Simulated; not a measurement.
**NaCl: other elements on the same sites**

The task here is to estimate one member of a computed series from the others.

Program: an electronic-structure code. Level of theory: DFT PBE, scalar-relativistic, plane waves, PAW. These are calculated values, not measurements.

## Starting point

It takes space group Fm-3m (No. 225, cubic). Conventional cell: a = 5.692 Å, b = 5.692 Å, c = 5.692 Å, α = 90.00°, β = 90.00°, γ = 90.00°. Na (site symmetry m-3m) has 6 Cl at 2.85 Å as nearest neighbours. Cl (site symmetry m-3m) is surrounded by 6 Na at 2.85 Å.

Structure file:

```
CELL_PARAMETERS angstrom
0.00000 2.84620 2.84620
2.84620 0.00000 2.84620
2.84620 2.84620 0.00000
ATOMIC_POSITIONS crystal
Na 0.00000 0.00000 0.00000
Cl 0.50000 0.50000 0.50000
```

It goes back to an entry of the Materials Project.

It is the result of an earlier relaxation at this level (volume 23.06 Å³/atom; gap on the mesh: 5.00 eV).

The first run:

The input, input.yaml:

```yaml
crystal:
  lattice:
    - [0.0, 3.3921849663, 3.3921849663]
    - [3.3921849663, 0.0, 3.3921849663]
    - [3.3921849663, 3.3921849663, 0.0]
  atoms:
    - { symbol: Cs, position: [0.0, 0.0, 0.0] }
    - { symbol: Cl, position: [0.5, 0.5, 0.5] }
basis:
  ecutwfc: 420
kpoints:
  mp_grid: { grid: [6, 6, 6] }
hamiltonian:
  xc: pbe
scf:
  occupations: { method: gaussian, width: 0.1 }
output:
  forces: true
  stress: true
  eigenvalues: true
```

Among the steps run: Quick check of gap, pressure and forces (CsCl); Relaxing cell and atoms (CsCl); Relaxation repeated from the new cell (CsCl); Band edges over the zone (CsCl); A first look at the start (NaF); Relaxing cell and atoms (NaF); Second relaxation (NaF); Seeking the band edges (NaF).

One of the session's tables, all rows but one given; the rest of the session is left out.

Lengths are those of the vectors of the cell that was run:

| swap | volume (Å³/atom) | a (Å) | b (Å) | c (Å) | ΔH_f (eV/atom) |
| --- | --- | --- | --- | --- | --- |
| none | 23.06 | 4.025 | 4.025 | 4.025 | -1.848 |
| Na → Ag | ? | ? | ? | ? | ? |
| Na → Li | 17.05 | 3.640 | 3.640 | 3.640 | -1.852 |
| Na → Cs | 44.22 | 5.001 | 5.001 | 5.001 | -2.011 |
| Cl → F | 12.99 | 3.325 | 3.325 | 3.325 | -2.711 |

Q: Estimate the row for Na → Ag from the others.

The run gave: volume (Å³/atom): 22.06; a (Å): 3.966; b (Å): 3.966; c (Å): 3.966; ΔH_f (eV/atom): -0.452. In the column «volume (Å³/atom)» it lies between Na → Li (17.05) and none (23.06).

Lengths are those of the computed cell. Formation energies count from the elements' standard states in the same functional (gases as molecules), at zero temperature and without zero-point motion. Rows of earlier swaps come from the sessions before.

Run times: 14 timed runs behind this (inputs of 2 atoms) took 0.99 to 12 s of wall time each (median 3.5 s), on 1 to 4 threads of Intel Xeon Platinum 8259CL (Skylake/Cascade Lake), where recorded. For example: PBE single point (2 runs), 0.99 to 2.4 s each on one thread; PBE cell relaxation (7 runs), 2.4 to 12 s each on 1 to 4 threads. This isn't a like-for-like benchmark. Some hosts were shared, and the program was a development build.
